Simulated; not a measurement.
# Ca3BiN: a trial structure relaxed

Where does Ca3BiN go from the start given, structure reported for this formula (Pm-3m, No. 221)?

Computed with an electronic-structure code (DFT PBEsol, scalar-relativistic, plane waves, PAW, unless a step's input says otherwise).

**1. Starting point**

It takes space group Pm-3m (No. 221, cubic). The conventional cell has a = 4.888 Å, b = 4.888 Å, c = 4.888 Å, α = 90.00°, β = 90.00°, γ = 90.00°. Ca (site symmetry 4/mmm) has 2 N at 2.44 Å as nearest neighbours. Bi (site symmetry m-3m) has 12 Ca at 3.46 Å as nearest neighbours. N (site symmetry m-3m) has 6 Ca at 2.44 Å as nearest neighbours.

Structure file:

```
Ca Bi N
1.0
     4.88840    0.00000    0.00000
     0.00000    4.88840    0.00000
     0.00000    0.00000    4.88840
Ca Bi N
3 1 1
Direct
  0.00000 0.50000 0.50000
  0.50000 0.00000 0.50000
  0.50000 0.50000 0.00000
  0.00000 0.00000 0.00000
  0.50000 0.50000 0.50000
```

**2. A first look at the start**

File input.yaml:

```yaml
crystal:
  lattice:
    - [4.8884, 0.0, 0.0]
    - [0.0, 4.8884, 0.0]
    - [0.0, 0.0, 4.8884]
  atoms:
    - { symbol: Ca, position: [0.0, 0.5, 0.5] }
    - { symbol: Ca, position: [0.5, 0.0, 0.5] }
    - { symbol: Ca, position: [0.5, 0.5, 0.0] }
    - { symbol: Bi, position: [0.0, 0.0, 0.0] }
    - { symbol: "N", position: [0.5, 0.5, 0.5] }
basis:
  ecutwfc: 420
kpoints:
  mp_grid: { grid: [4, 4, 4] }
hamiltonian:
  xc: pbesol
scf:
  occupations: { method: gaussian, width: 0.1 }
  lower_state_search: "off"
output:
  forces: true
  stress: true
  eigenvalues: true
```

On the command line:

```bash
$ dft run input.yaml --threads 1 --pin off --max-ram 2560MiB --backend cpu --events-out ev --progress --plain --runs-dir out
```

The log of the run (excerpt; [...] marks lines left out):

```text
[...]
SCF converged after 7 iterations
Free energy (F): -18007.180201 eV
[...]
E sigma→0 (E₀):  -18007.180100 eV
Entropy (-TS):   -0.000202 eV (-0.040 meV/atom)
Fermi energy:    9.218514 eV
[...]
--- Forces (eV/Å), atoms counted from 1 ---
  atom   1  Ca     0.00000000    -0.00000000     0.00000000
  atom   2  Ca     0.00000000    -0.00000000    -0.00000000
  atom   3  Ca     0.00000000     0.00000000     0.00000000
  atom   4  Bi    -0.00000000    -0.00000000     0.00000000
  atom   5  N      0.00000000     0.00000000     0.00000000
[...]
--- Stress (GPa, compression-positive) ---
       -1.485801       0.000000       0.000000
        0.000000      -1.485801       0.000000
        0.000000       0.000000      -1.485801
  P = ⅓ Tr σ = -1.4858 GPa (-14.858 kbar)
--- Band table (eV; the first three rows and the last of 10) ---
[...]
```

Run time: 4.1 s. Hardware: 1 thread of Intel Xeon at 2.70GHz, shared host; peak memory 0.38 GiB.

Read-out: pressure -1.5 GPa, largest force 0.00 eV/Å, gap on this mesh 0.35 eV. The gap decides the next run's mesh: 8×8×8 points and a smearing of 0.02 eV.

**3. Full relaxation**

input.yaml, as its differences from that of step 2:

```diff
@@ -14,3 +14,3 @@
 kpoints:
-  mp_grid: { grid: [4, 4, 4] }
+  mp_grid: { grid: [8, 8, 8] }
 hamiltonian:
@@ -18,4 +18,3 @@
 scf:
-  occupations: { method: gaussian, width: 0.1 }
-  lower_state_search: "off"
+  occupations: { method: gaussian, width: 0.02 }
 output:
@@ -24 +23,6 @@
   eigenvalues: true
+relax:
+  adjacent_minimum: "off"
+  f_tol: 0.01
+  max_steps: 80
+  cell: { stress_tol: 0.05 }
```

On the command line:

```bash
$ dft run input.yaml --threads 1 --pin off --max-ram 2560MiB --backend cpu --events-out ev --progress --plain --runs-dir out
```

The log of the run:

```text
Warning: RAYON_NUM_THREADS=1 ignored (pool sized by the plan → 1); use --threads N
Engine: dft, x86_64-unknown-linux-gnu
Pseudopotentials: kind: paw
Pseudopotential: Ca, paw, valence charge 10, recommended cutoff 420 eV (normal), Ca.paw
Pseudopotential: Bi, paw, valence charge 15, recommended cutoff 420 eV (normal), Bi.paw
Pseudopotential: N, paw, valence charge 5, recommended cutoff 420 eV (normal), N.paw
Functional definition: PBEsol
  exchange = pbesol_x
  correlation = pbesol_c
Crystal: 5 atoms, lattice volume = 116.815 Å³
Basis set: ecut = 420 eV, 2301 PW (Γ), exchange–correlation on 72×72×72 points (8 copies of the dense FFT grid, shifted against one another)
Bands: 30, of which v1, the nominal top of the filled ones, is band 25 counted from 1 (24 counted from 0)
Symmetry: 48 space group operations
Space group: Pm-3m (ITA 221), of the structure as read, at distance tolerance 4.9e-5 Å
k-points: 35 of 512
Non-local potential: Ca, projectors of the file, l = 0: 3, l = 1: 2, l = 2: 2
Non-local potential: Bi, projectors of the file, l = 0: 2, l = 1: 2, l = 2: 2, l = 3: 2
Non-local potential: N, projectors of the file, l = 0: 2, l = 1: 2, l = 2: 1
PAW form: soft (Blöchl's): semilocal exchange-correlation on the pseudo side does not see the compensation charge
PAW frozen core: Ca, regenerated for the run's functional, and the local potential with it (the file was generated under x = pbe(κ = 0.804, μ = 0.2195149727645171), c = pbe(β = 0.06672455060314922))
PAW frozen core: Bi, regenerated for the run's functional, and the local potential with it (the file was generated under x = pbe(κ = 0.804, μ = 0.2195149727645171), c = pbe(β = 0.06672455060314922))
PAW frozen core: N, regenerated for the run's functional, and the local potential with it (the file was generated under x = pbe(κ = 0.804, μ = 0.2195149727645171), c = pbe(β = 0.06672455060314922))
PAW one-centre angular grid: Ca, 110 points (default); XC on 64 Gauss nodes
PAW one-centre angular grid: Bi, 590 points (default); XC on 64 Gauss nodes
PAW one-centre angular grid: N, 110 points (default); XC on 64 Gauss nodes
Initial density: superposition of atomic densities (neutral atoms: chi_scale 0, normalization atom), corrected by the library's trained network
Initial wavefunctions: pseudopotential atomic-orbital guess
Functional: x = pbesol(κ = 0.804, μ = 0.12345679012345678), c = pbesol(β = 0.046)
SCF iter   1: F=—  HF=-18007.224719 eV  |F-HF|=—  |Δ(HF+E_count)|=         —  Δρ=6.62e-3  dr2=6.29e-2  ethr=1.77e-3  ⟨swp⟩=9.5  Hψ=5286  notcnv=0
preconditioner: auto → Resta (q_TF=auto, 2.368 Å⁻¹)  ε∞=2.7  [insulator: Δε(μ)=0.252 eV  Ē_g=17.573 eV  σ=0.020 eV  W_gap=1.00  n_scr=26 (ndim 8)  ℏωp=22.8 eV  f_vac=0.000  D(μ)=0.00/eV (n_scr^D=0)  ε∞_Penn≈2.7]
SCF iter   2: F=—  HF=-18007.214852 eV  |F-HF|=—  |Δ(HF+E_count)|=   9.87e-3  Δρ=3.45e-3  dr2=1.69e-2  ethr=1.26e-4  ⟨swp⟩=2.3  Hψ=1776  notcnv=0  defer=35
SCF iter   3: F=—  HF=-18007.211789 eV  |F-HF|=—  |Δ(HF+E_count)|=   3.06e-3  Δρ=1.02e-3  dr2=1.45e-3  ethr=3.39e-5  ⟨swp⟩=2.0  Hψ=1435  notcnv=0  defer=35
SCF iter   4: F=—  HF=-18007.211501 eV  |F-HF|=—  |Δ(HF+E_count)|=   2.89e-4  Δρ=2.36e-4  dr2=5.34e-5  ethr=2.91e-6  ⟨swp⟩=3.0  Hψ=2026  notcnv=0  defer=35
SCF iter   5: F=—  HF=-18007.211641 eV  |F-HF|=—  |Δ(HF+E_count)|=   1.41e-4  Δρ=6.47e-5  dr2=6.55e-6  ethr=1.07e-7  ⟨swp⟩=2.0  Hψ=1294  notcnv=0  defer=35
SCF iter   6: F=—  HF=-18007.211641 eV  |F-HF|=—  |Δ(HF+E_count)|=   9.09e-8  Δρ=1.09e-5  dr2=1.61e-7  ethr=1.31e-8  ⟨swp⟩=2.0  Hψ=1295  notcnv=0  defer=35
SCF iter   7: F=-18007.211641 eV  HF=-18007.211641 eV  |F-HF|=4.84e-9  |Δ(HF+E_count)|=   1.21e-8  Δρ=4.39e-6  dr2=2.09e-8  ethr=2.00e-10  ⟨swp⟩=9.8  Hψ=4565  notcnv=0
SCF 1 converged in 7 iterations: F = -18007.211641 eV  dr2 = 2.09e-8
relax step   1: F+E_penalty+E_count = -18007.21164137 eV  Δ(F+E_penalty+E_count) = +0.000e0 eV  max|allowed force component| = 4.044e-29 eV/Å  Δτ_max = 0.0000 Å  P = -1.517 GPa  Ω = 116.815 Å³  (7 SCF iters, dr2 threshold 1.00e-7 eV, accepted)
Crystal: 5 atoms, lattice volume = 112.324 Å³
Basis set: ecut = 420 eV, 2205 PW (Γ), exchange–correlation on 72×72×72 points (8 copies of the dense FFT grid, shifted against one another)
Initial density: handed on by an earlier stage of this run
Initial wavefunctions: those handed on with the density
iter 1 solved again at ethr=5.20e-5 eV; its pass at ethr=3.10e-3 eV (dr2=2.60e-2 eV) is discarded
SCF iter   1: F=—  HF=-18007.233010 eV  |F-HF|=—  |Δ(HF+E_count)|=         —  Δρ=3.29e-3  dr2=2.74e-2  ethr=5.20e-5  ⟨swp⟩=1.8  Hψ=5778  notcnv=0
preconditioner: auto → Resta (q_TF=auto, 2.384 Å⁻¹)  ε∞=2.7  [insulator: Δε(μ)=0.319 eV  Ē_g=17.631 eV  σ=0.020 eV  W_gap=1.00  n_scr=26 (ndim 8)  ℏωp=23.2 eV  f_vac=0.000  D(μ)=0.00/eV (n_scr^D=0)  ε∞_Penn≈2.7]
SCF iter   2: F=—  HF=-18007.227225 eV  |F-HF|=—  |Δ(HF+E_count)|=   5.78e-3  Δρ=2.17e-3  dr2=5.98e-3  ethr=5.20e-5  ⟨swp⟩=2.7  Hψ=1545  notcnv=0
SCF iter   3: F=—  HF=-18007.226058 eV  |F-HF|=—  |Δ(HF+E_count)|=   1.17e-3  Δρ=5.71e-4  dr2=9.24e-4  ethr=1.20e-5  ⟨swp⟩=2.0  Hψ=1483  notcnv=0
SCF iter   4: F=—  HF=-18007.225845 eV  |F-HF|=—  |Δ(HF+E_count)|=   2.13e-4  Δρ=2.40e-4  dr2=1.16e-4  ethr=1.85e-6  ⟨swp⟩=2.0  Hψ=1250  notcnv=0
SCF iter   5: F=—  HF=-18007.225927 eV  |F-HF|=—  |Δ(HF+E_count)|=   8.23e-5  Δρ=5.45e-5  dr2=5.15e-6  ethr=2.32e-7  ⟨swp⟩=2.0  Hψ=1255  notcnv=0
SCF iter   6: F=-18007.225928 eV  HF=-18007.225928 eV  |F-HF|=4.37e-11  |Δ(HF+E_count)|=   4.99e-7  Δρ=7.33e-6  dr2=6.17e-8  ethr=1.00e-9  ⟨swp⟩=4.3  Hψ=5066  notcnv=0
SCF 2 converged in 6 iterations: F = -18007.225928 eV  dr2 = 6.17e-8
relax step   2: F+E_penalty+E_count = -18007.22592752 eV  Δ(F+E_penalty+E_count) = -1.429e-2 eV  max|allowed force component| = 1.386e-29 eV/Å  Δτ_max = 0.0000 Å  P = +0.751 GPa  Ω = 112.324 Å³  energy of the carried Pulay correction = +2.487e-3 eV  (6 SCF iters, dr2 threshold 5.00e-7 eV, accepted)
Crystal: 5 atoms, lattice volume = 113.772 Å³
iter 1 solved again at ethr=5.94e-6 eV; its pass at ethr=3.10e-3 eV (dr2=2.97e-3 eV) is discarded
SCF iter   1: F=—  HF=-18007.229055 eV  |F-HF|=—  |Δ(HF+E_count)|=         —  Δρ=1.13e-3  dr2=3.31e-3  ethr=5.94e-6  ⟨swp⟩=2.1  Hψ=5756  notcnv=0
preconditioner: auto → Resta (q_TF=auto, 2.379 Å⁻¹)  ε∞=2.7  [insulator: Δε(μ)=0.305 eV  Ē_g=17.656 eV  σ=0.020 eV  W_gap=1.00  n_scr=26 (ndim 8)  ℏωp=23.1 eV  f_vac=0.000  D(μ)=0.00/eV (n_scr^D=0)  ε∞_Penn≈2.7]
SCF iter   2: F=—  HF=-18007.228378 eV  |F-HF|=—  |Δ(HF+E_count)|=   6.77e-4  Δρ=7.62e-4  dr2=7.36e-4  ethr=5.94e-6  ⟨swp⟩=2.0  Hψ=1472  notcnv=0
SCF iter   3: F=—  HF=-18007.228237 eV  |F-HF|=—  |Δ(HF+E_count)|=   1.41e-4  Δρ=1.87e-4  dr2=1.01e-4  ethr=1.47e-6  ⟨swp⟩=2.0  Hψ=1323  notcnv=0
SCF iter   4: F=—  HF=-18007.228332 eV  |F-HF|=—  |Δ(HF+E_count)|=   9.47e-5  Δρ=8.01e-5  dr2=1.22e-5  ethr=2.01e-7  ⟨swp⟩=2.0  Hψ=1249  notcnv=0
SCF iter   5: F=—  HF=-18007.228330 eV  |F-HF|=—  |Δ(HF+E_count)|=   1.55e-6  Δρ=1.72e-5  dr2=5.10e-7  ethr=2.45e-8  ⟨swp⟩=2.0  Hψ=1255  notcnv=0
SCF iter   6: F=-18007.228330 eV  HF=-18007.228330 eV  |F-HF|=6.62e-10  |Δ(HF+E_count)|=   3.99e-8  Δρ=2.44e-6  dr2=8.37e-9  ethr=1.00e-9  ⟨swp⟩=5.7  Hψ=4303  notcnv=0
SCF 3 converged in 6 iterations: F = -18007.228330 eV  dr2 = 8.37e-9
relax step   3: F+E_penalty+E_count = -18007.22833045 eV  Δ(F+E_penalty+E_count) = -2.403e-3 eV  max|allowed force component| = 2.001e-29 eV/Å  Δτ_max = 0.0000 Å  P = -0.031 GPa  Ω = 113.772 Å³  energy of the carried Pulay correction = +1.675e-3 eV  (6 SCF iters, dr2 threshold 5.00e-7 eV, accepted)
Initial wavefunctions: pseudopotential atomic-orbital guess (no wavefunctions were taken with the density)
iter 1 solved again at ethr=7.24e-7 eV; its pass at ethr=3.10e-3 eV (dr2=3.62e-4 eV) is discarded
SCF iter   1: F=—  HF=-18007.226720 eV  |F-HF|=—  |Δ(HF+E_count)|=         —  Δρ=6.06e-5  dr2=7.71e-7  ethr=7.24e-7  ⟨swp⟩=3.0  Hψ=7898  notcnv=0
eigensolver tolerance schedule: the retry pair's looser diagonalisation over-reported the residual by 468.12 of it (diagonalisation noise at 0.12 of the residual, at the tolerance the schedule requests for it); recorded, not acted on — ethr = c·dr2/N_el stays at c = 1.0e-1
preconditioner: auto → Resta (q_TF=auto, 2.379 Å⁻¹)  ε∞=2.7  [insulator: Δε(μ)=0.315 eV  Ē_g=17.648 eV  σ=0.020 eV  W_gap=1.00  n_scr=26 (ndim 8)  ℏωp=23.1 eV  f_vac=0.000  D(μ)=0.00/eV (n_scr^D=0)  ε∞_Penn≈2.7]
SCF iter   2: F=—  HF=-18007.226833 eV  |F-HF|=—  |Δ(HF+E_count)|=   1.13e-4  Δρ=3.12e-5  dr2=3.97e-7  ethr=1.54e-9  ⟨swp⟩=2.1  Hψ=1933  notcnv=0
SCF iter   3: F=—  HF=-18007.226833 eV  |F-HF|=—  |Δ(HF+E_count)|=   2.17e-7  Δρ=1.65e-5  dr2=8.04e-8  ethr=7.95e-10  ⟨swp⟩=2.0  Hψ=1323  notcnv=0
SCF iter   4: F=—  HF=-18007.226833 eV  |F-HF|=—  |Δ(HF+E_count)|=   8.03e-8  Δρ=1.16e-6  dr2=5.73e-10  ethr=1.61e-10  ⟨swp⟩=2.0  Hψ=1323  notcnv=0
SCF iter   5: F=—  HF=-18007.226833 eV  |F-HF|=—  |Δ(HF+E_count)|=  4.22e-10  Δρ=3.00e-7  dr2=7.07e-11  ethr=1.15e-12  ⟨swp⟩=2.0  Hψ=1330  notcnv=0
SCF iter   6: F=-18007.226833 eV  HF=-18007.226833 eV  |F-HF|=7.28e-12  |Δ(HF+E_count)|=  3.64e-12  Δρ=4.37e-8  dr2=2.24e-12  ethr=1.00e-12  ⟨swp⟩=4.6  Hψ=3745  notcnv=0
SCF 4 converged in 6 iterations: F = -18007.226833 eV  dr2 = 2.24e-12
relax step   4: F+E_penalty+E_count = -18007.22683301 eV  Δ(F+E_penalty+E_count) = +1.497e-3 eV  max|allowed force component| = 9.532e-30 eV/Å  Δτ_max = 0.0000 Å  P = -0.050 GPa  Ω = 113.772 Å³  stress off target by 5.00e-2 GPa  SCF on the basis re-selected at this cell (its energy is not comparable with the rows above)  (6 SCF iters)
basis re-selected at this cell: Δ(F+E_penalty+E_count) = +1.497e-3 eV, ΔP = -0.019 GPa vs the last step (what re-selecting the basis moved, of the pressure what is left beyond the Pulay correction that the steps carried, after the strain that the cell walked since its last selection, with what the two solves' SCF thresholds leave and, on support functions, any second-order correction that the steps lacked; it is no measure of the basis error at this ecutwfc). This SCF's stress stands 5.00e-2 GPa from its target on what of the cell is left free (relax.cell.stress_tol is 5.00e-2 GPa) and its largest allowed force component is 9.53e-30 eV/Å (relax.f_tol is 1.00e-2 eV/Å): not within both, so this SCF does not close the relaxation
Crystal: 5 atoms, lattice volume = 113.678 Å³
iter 1 solved again at ethr=2.25e-8 eV; its pass at ethr=3.10e-3 eV (dr2=1.13e-5 eV) is discarded
SCF iter   1: F=—  HF=-18007.226802 eV  |F-HF|=—  |Δ(HF+E_count)|=         —  Δρ=7.05e-5  dr2=1.31e-5  ethr=2.25e-8  ⟨swp⟩=2.1  Hψ=5541  notcnv=0
preconditioner: auto → Resta (q_TF=auto, 2.379 Å⁻¹)  ε∞=2.7  [insulator: Δε(μ)=0.314 eV  Ē_g=17.648 eV  σ=0.020 eV  W_gap=1.00  n_scr=26 (ndim 8)  ℏωp=23.1 eV  f_vac=0.000  D(μ)=0.00/eV (n_scr^D=0)  ε∞_Penn≈2.7]
SCF iter   2: F=—  HF=-18007.226912 eV  |F-HF|=—  |Δ(HF+E_count)|=   1.10e-4  Δρ=4.59e-5  dr2=2.66e-6  ethr=2.25e-8  ⟨swp⟩=2.0  Hψ=1330  notcnv=0
SCF iter   3: F=—  HF=-18007.226900 eV  |F-HF|=—  |Δ(HF+E_count)|=   1.20e-5  Δρ=1.21e-5  dr2=4.14e-7  ethr=5.33e-9  ⟨swp⟩=2.0  Hψ=1323  notcnv=0
SCF iter   4: F=—  HF=-18007.226900 eV  |F-HF|=—  |Δ(HF+E_count)|=   9.02e-8  Δρ=5.25e-6  dr2=5.61e-8  ethr=8.29e-10  ⟨swp⟩=2.0  Hψ=1249  notcnv=0
SCF iter   5: F=-18007.226900 eV  HF=-18007.226900 eV  |F-HF|=4.77e-10  |Δ(HF+E_count)|=   7.86e-9  Δρ=1.19e-6  dr2=2.53e-9  ethr=1.25e-11  ⟨swp⟩=3.5  Hψ=4097  notcnv=0
SCF 5 converged in 5 iterations: F = -18007.226900 eV  dr2 = 2.53e-9
relax step   5: F+E_penalty+E_count = -18007.22690016 eV  Δ(F+E_penalty+E_count) = -6.715e-5 eV  max|allowed force component| = 5.193e-30 eV/Å  Δτ_max = 0.0000 Å  P = -0.001 GPa  Ω = 113.678 Å³  energy of the carried Pulay correction = +5.215e-5 eV  (5 SCF iters, dr2 threshold 6.26e-9 eV, accepted)
iter 1 solved again at ethr=7.08e-7 eV; its pass at ethr=3.10e-3 eV (dr2=3.54e-4 eV) is discarded
SCF iter   1: F=—  HF=-18007.226720 eV  |F-HF|=—  |Δ(HF+E_count)|=         —  Δρ=4.02e-6  dr2=5.22e-9  ethr=7.08e-7  ⟨swp⟩=3.0  Hψ=7900  notcnv=0
eigensolver tolerance schedule: the retry pair's looser diagonalisation over-reported the residual by 67882.40 of it (diagonalisation noise at an unbounded share of the residual, at the tolerance the schedule requests for it); recorded, not acted on — ethr = c·dr2/N_el stays at c = 1.0e-1
SCF iter   2: F=—  HF=-18007.226831 eV  |F-HF|=—  |Δ(HF+E_count)|=   1.11e-4  Δρ=1.89e-6  dr2=2.30e-9  ethr=1.04e-11  ⟨swp⟩=4.1  Hψ=2970  notcnv=0
SCF iter   3: F=—  HF=-18007.226831 eV  |F-HF|=—  |Δ(HF+E_count)|=  3.60e-10  Δρ=1.09e-6  dr2=6.52e-10  ethr=4.59e-12  ⟨swp⟩=2.0  Hψ=1313  notcnv=0
SCF iter   4: F=—  HF=-18007.226831 eV  |F-HF|=—  |Δ(HF+E_count)|=  2.84e-10  Δρ=5.80e-7  dr2=5.09e-10  ethr=1.30e-12  ⟨swp⟩=2.0  Hψ=1323  notcnv=0
SCF iter   5: F=-18007.226831 eV  HF=-18007.226831 eV  |F-HF|=1.09e-11  |Δ(HF+E_count)|=  7.64e-11  Δρ=1.43e-7  dr2=8.73e-12  ethr=1.00e-12  ⟨swp⟩=3.7  Hψ=4244  notcnv=0
SCF 6 converged in 5 iterations: F = -18007.226831 eV  dr2 = 8.73e-12
relax step   6: F+E_penalty+E_count = -18007.22683136 eV  Δ(F+E_penalty+E_count) = +6.880e-5 eV  max|allowed force component| = 3.031e-30 eV/Å  Δτ_max = 0.0000 Å  P = -0.002 GPa  Ω = 113.678 Å³  stress off target by 1.52e-3 GPa  SCF on the basis re-selected at this cell (its energy is not comparable with the rows above)  (5 SCF iters)
basis re-selected at this cell: Δ(F+E_penalty+E_count) = +6.880e-5 eV, ΔP = -0.000 GPa vs the last step (what re-selecting the basis moved, of the pressure what is left beyond the Pulay correction that the steps carried, after the strain that the cell walked since its last selection, with what the two solves' SCF thresholds leave and, on support functions, any second-order correction that the steps lacked; it is no measure of the basis error at this ecutwfc). This SCF's stress stands 1.52e-3 GPa from its target on what of the cell is left free (relax.cell.stress_tol is 5.00e-2 GPa) and its largest allowed force component is 3.03e-30 eV/Å (relax.f_tol is 1.00e-2 eV/Å): within both
SCF converged after 5 iterations
Free energy (F): -18007.226831 eV
Harris-Foulkes:  -18007.226831 eV  (|F-HF|=1.09e-11)
Internal energy: -18007.226831 eV  (E = F + TS)
E sigma→0 (E₀):  -18007.226831 eV
Fermi energy:    9.521285 eV
--- Per-component energies (eV) ---
  E_band       = -445.134875
  E_kinetic    = 1271.362646
  E_local      = -3672.644973  (includes V_loc(G=0)·N_el)
  E_nonlocal   = 798.968260
  E_hartree    = 1196.168840
  E_xc         = -619.015996
  E_vxc        = -733.819054  (∫ρ·V_xc dr)
  E_paw        = -13142.975489  (= ΣΔE_a)
  E_vpaw       = -501.338987  (= ΣTr[D̂ρ^β])
  E_aug_tail   = -0.000404  (compensation charges beyond the density's cutoff)
  E_ewald      = -3839.563949
  E_core_change = 0.474234  (= ΣΔE_core)
  E_smearing   = -0.000000  (= −TS)
  E_closure    = 0.000000  (closes the sum)
  Σ components = -18007.226831   (vs F -18007.226831, Δ=0.00e0)
--- Forces (eV/Å), atoms counted from 1 ---
  atom   1  Ca     0.00000000     0.00000000     0.00000000
  atom   2  Ca     0.00000000    -0.00000000    -0.00000000
  atom   3  Ca    -0.00000000    -0.00000000    -0.00000000
  atom   4  Bi     0.00000000     0.00000000     0.00000000
  atom   5  N      0.00000000     0.00000000     0.00000000
  max |Σ_I F_I| component: 4.80e-30 eV/Å
--- Stress (GPa, compression-positive) ---
       -0.001521      -0.000000       0.000000
       -0.000000      -0.001521       0.000000
        0.000000       0.000000      -0.001521
  P = ⅓ Tr σ = -0.0015 GPa (-0.015 kbar)
--- Band table (eV; the first three rows and the last of 35) ---
  k-point 0: bands = ["-30.9056", "-30.8214", "-30.8214", "-12.5468", "-12.5468", "-12.5468", "-12.5415", "-12.5415", "-12.2252", "-12.2252", "-12.2252", "-12.0589", "-12.0589", "-12.0589", "-11.7557", "-11.7557", "-11.7557", "-3.0077", "-1.2115", "7.8282", "7.8282", "7.8282", "9.3641", "9.3641", "9.3641", "9.6779", "9.6779", "10.4259", "10.8231", "10.8231"]
  k-point 1: bands = ["-30.9027", "-30.8242", "-30.8213", "-12.5542", "-12.5542", "-12.5468", "-12.5457", "-12.5408", "-12.2174", "-12.2126", "-12.2126", "-12.0586", "-12.0586", "-12.0555", "-11.7746", "-11.7609", "-11.7609", "-2.9549", "-1.1780", "7.4464", "7.8310", "7.8310", "8.6241", "9.1064", "9.1064", "9.7912", "10.0461", "10.8774", "11.1952", "11.1952"]
  k-point 2: bands = ["-30.8947", "-30.8319", "-30.8212", "-12.5706", "-12.5706", "-12.5558", "-12.5468", "-12.5392", "-12.1954", "-12.1803", "-12.1803", "-12.0610", "-12.0610", "-12.0477", "-11.8234", "-11.7736", "-11.7736", "-2.8236", "-1.0952", "6.7236", "7.8511", "7.8511", "7.8682", "8.6785", "8.6785", "10.1064", "10.4866", "11.0290", "11.9451", "11.9451"]
  k-point 34: bands = ["-30.8485", "-30.8485", "-30.8485", "-12.5481", "-12.5481", "-12.5481", "-12.5339", "-12.5339", "-12.3543", "-12.2641", "-12.2641", "-12.2641", "-11.9395", "-11.9395", "-11.9395", "-11.6596", "-11.6596", "-1.9581", "-0.8344", "6.5313", "6.5313", "6.5313", "7.2267", "7.2267", "7.2267", "11.3660", "11.3660", "11.3660", "12.6859", "12.6859"]
--- Relaxed structure (4 steps of the walk, 4 accepted, 2 SCFs on fresh bases) ---
  F+E_penalty+E_count = -18007.22683136 eV   max|allowed force component| = 3.031e-30 eV/Å   (the final SCF, on the basis selected at the relaxed cell)
  cell:  # Å, volume = 113.6783 Å³
    - [4.844242080855521, -8.82717891177483e-34, 5.777789833161707e-34]
    - [-7.543225615516674e-34, 4.844242080855521, -8.024708101613482e-35]
    - [5.777789833161707e-34, -8.024708101613482e-35, 4.844242080855521]
  atoms:
    - { symbol: Ca, position: [-1.7236608108576254e-36, 0.5, 0.5] }
    - { symbol: Ca, position: [0.5, 2.667570301955318e-37, 0.5] }
    - { symbol: Ca, position: [0.5, 0.5, -6.668925754952675e-38] }
    - { symbol: Bi, position: [4.534869513542035e-36, 2.4110731577473985e-37, 3.4370617355374716e-37] }
    - { symbol: N, position: [0.5, 0.5, 0.5] }
```

Wall time 59 s (1 thread of Intel Xeon at 2.70GHz, shared host); peak memory 0.46 GiB.

Step by step:

| step | E - E(step 1) (eV/cell) | largest force component (eV/Å) | pressure (GPa) | volume (Å³) |
| --- | --- | --- | --- | --- |
| 1 | 0.0000 | 0.0000 | -1.52 | 116.82 |
| 2 | -0.0143 | 0.0000 | 0.75 | 112.32 |
| 3 | -0.0167 | 0.0000 | -0.03 | 113.77 |
| 4 | -0.0152 | 0.0000 | -0.05 | 113.77 |
| 5 | -0.0153 | 0.0000 | 0.00 | 113.68 |
| 6 | -0.0152 | 0.0000 | 0.00 | 113.68 |

Step 1 is the start. Steps 4, 6 each repeat the geometry before them on a plane-wave basis chosen anew, so the energy can jump there without any move.

|  | before | after | change |
| --- | --- | --- | --- |
| a (Å) | 4.888 | 4.844 | -0.9 % |
| b (Å) | 4.888 | 4.844 | -0.9 % |
| c (Å) | 4.888 | 4.844 | -0.9 % |
| volume (Å³/atom) | 23.36 | 22.74 | -2.7 % |
| shortest distance (Å) | 2.444 | 2.422 | -0.9 % |
| space group (0.01 Å) | Pm-3m | Pm-3m | same |

The run keeps the 48 symmetry operations of the start, so it could not have lowered the symmetry.

(Continued in part 2 of 2.)
